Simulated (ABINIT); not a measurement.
Crystal: ScF3.

```
Sc F
1.0
     4.01245    0.00000    0.00000
     0.00000    4.01245    0.00000
     0.00000    0.00000    4.01245
Sc F
1 3
Cartesian
  0.0000 0.0000 0.0000
  0.0000 0.0000 2.0062
  0.0000 2.0062 0.0000
  2.0062 0.0000 0.0000
```

Base run:

```yaml
Program: ABINIT 10.8.3 (patched build)
Functional: PW91
Potentials_or_basis: JTH PAW PBE v2.0
Cutoff: 626 eV
k_mesh: 7 × 7 × 7
Occupations: fermi-dirac, width 0.05 eV
Spin: no spin polarisation
```

Its results: band gap on the k mesh 6.36 eV, indirect (least direct gap 6.85 eV); pressure 3.3 GPa.

Task: The run is repeated on the same cell with these changes: functional from PW91 to OLYP. What comes out?

Result: Band gap on the k mesh 6.46 eV, indirect (least direct gap 6.95 eV); pressure 6.2 GPa.

OLYP binds less tightly than PW91, so the same cell stands under more pressure.

Caveats: the PAW data sets were made with another functional, which shifts forces and pressure a little; the atomic spheres overlap.

Wall-clock times with 4 atoms in the input: OLYP band structure, 92 s; PW91 band structure, 1.7 min. They ran on one thread of Arm Neoverse V2. Launch command: `abinit run.abi > log 2>&1`. Each time covers all that its run computed. The hosts were shared with other jobs, which can slow a run.
